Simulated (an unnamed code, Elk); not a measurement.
Core levels of PrS

```xyz
2
Lattice="0.0000 2.9036 2.9036 2.9036 0.0000 2.9036 2.9036 2.9036 0.0000" Properties=species:S:1:pos:R:3 pbc="T T T"
Pr    0.0000    0.0000    0.0000
S     2.9036    2.9036    2.9036
```

Atom numbers follow the list: Pr1, S2.

The cell is the one relaxed in the Materials Project (mp-2495), not relaxed further here; entries there can be hypothetical.

Where the f shell is localised, expect the real compound to differ from this run without U.

Runs of this kind can end on a higher state of the open shell or of the magnetic order, so this needn't be the ground state of the method.

These are results of DFT, PBE, all-electron APW+lo, Dirac cores, scalar-relativistic bands in Elk 11.2.3 with local patches, not measurements.

The runs use a Γ-centred 9×9×9 k mesh, Fermi–Dirac smearing of 0.0816 eV, R·Kmax = 8 on the mean sphere radius, lmax = 10, spin-polarised from start moments Pr1 up, ending with a cell moment of 2.52 μB; Elk's stock basis has no local orbital for empty d or f shells, so empty levels can lie too high; the unnamed code's LAPW agrees with Elk's plain run of this crystal in finding no gap and within 0.2 μB a magnetic atom in the moment (where the two part, Elk's levels and gaps are left out).

Levels are Kohn–Sham eigenvalues in eV below the Fermi level. Cores are solved by the Dirac equation on point nuclei, without Breit or QED terms; the bands are scalar-relativistic. These are initial-state values: measured binding energies are usually larger (except deep s levels of the heaviest atoms), while splittings and shifts carry over better.

Pr1 (sphere radius 2.80 bohr, 56.83 e inside): 1s 41778.5, 2s 6717.3, 2p1/2 6348.0, 2p3/2 5865.8, 3s 1448.91, 3p1/2 1291.96, 3p3/2 1196.43, 3d3/2 922.74, 3d5/2 902.15, 4s 287.19, 4p1/2 228.41, 4p3/2 207.77, 4d3/2 111.24, 4d5/2 107.60

Question: List the core levels of S2.

Answer: 1s 2400.2, 2s 206.38, 2p1/2 151.99, 2p3/2 150.73.

Question: What are the spin–orbit splittings of the core shells of Pr1?

Answer: 2p 482.2 eV, 3p 95.5 eV, 3d 20.6 eV, 4p 20.6 eV, 4d 3.6 eV.

Wall times with 2 atoms in the input: unnamed code, 4.3 min on one thread (processor not recorded). The times give a sense of scale. Some hosts were shared, so the times are rough. The unnamed code was a development build.
